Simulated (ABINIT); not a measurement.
Here is an ABINIT 10.8.3 (patched build) calculation.

run.abi

```
# Pseudopotentials
pp_dirpath "./"
pseudos "Cd.upf, O.upf"

# Structure
acell 6.5691218453 6.5691218452 7.8387275841
rprim
     1.0000000000     0.0000000000     0.0000000000
    -0.5000000000     0.8660254038     0.0000000000
     0.0000000000     0.0000000000     1.0000000000
ntypat 2
znucl 48 8
natom 3
typat 1 2 2
xred
    -0.0055000000     0.0047190000    -0.0075420000
     0.3413590000     0.6652910000     0.2429060000
     0.6802470000     0.3416310000     0.7421090000
chkprim 0
chksymtnons 0
tolsym 1.0e-6

# Plane-wave basis
ecut 51.0

# k points
kptopt 1
ngkpt 9 9 7
nshiftk 1
shiftk 0.0 0.0 0.0

# Exchange and correlation
ixc -116133

# Bands and occupations
nband 20
occopt 3
tsmear 0.05 eV

# SCF cycle
nstep 100
tolvrs 1.0e-10

# Output
iomode 3
prtwf 0
prteig 0
prtebands 0
prtden 1
prtvha 1
prtvclmb 1
prtpot 1
prtelf 1
```

Potentials or basis: PseudoDojo NC SR PBEsol v0.4.1 standard.

Command:

```console
$ abinit run.abi > log 2>&1
```

Question: Estimate the largest force.

Answer: 0.487 eV/Å.

Question: Estimate the pressure.

Answer: -11.2 GPa.

Question: Predict the band gap on the k mesh.

Answer: None (metal or under the smearing width).

Forces on the atoms (eV/Å):
```
Cd   0.486 -0.034  0.002
O   -0.241  0.001 -0.386
O   -0.245  0.033  0.384
```

The PBEsol single point behind this (3 atoms in its input) took 22 min of wall time on one thread of Arm Neoverse V2. The host was shared, so the time is rough.
